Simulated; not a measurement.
⁴⁷Ti fingerprints of the forms of La2Ti2O7

Method: Kohn–Sham DFT, PBE, plane waves and PAW, scalar-relativistic, 420 eV cutoff. Q(⁴⁷Ti) = 302.0 mb, I = 5/2. The cells come from the COD and the Materials Project (computed, not necessarily observed phases), with the atoms as given or relaxed (PBE, cell held). Calculated pressures reach 4 GPa in size and forces 0.2 eV/Å in them. Spin–orbit coupling is left out, which moves gradients at and beside heavy atoms (La) by some per cent and at some sites by far more.

Task: Rank the structures by their largest ⁴⁷Ti |C_Q|, smallest first.
A. Cmc2_1, 22 atoms in the cell run; Ti sites: (1) 6 O at 1.80–2.26 Å. (2) 6 O at 1.80–2.25 Å.
B. P2_1, 44 atoms in the cell run; Ti sites: (1) 6 O at 1.81–2.24 Å. (2) 6 O at 1.81–2.27 Å. (3) 6 O at 1.83–2.25 Å. (4) 6 O at 1.78–2.29 Å.

Result: A (23.7 MHz), B (33.8 MHz).

Of two timed runs behind this (inputs of 22 to 44 atoms), the shorter took 3 min of wall time and the longer 5.8 min, on 1 to 4 threads of Arm Neoverse V2 or Intel Xeon Platinum 8259CL (Skylake/Cascade Lake). The hosts were shared, so the times are rough. The program was a development build.
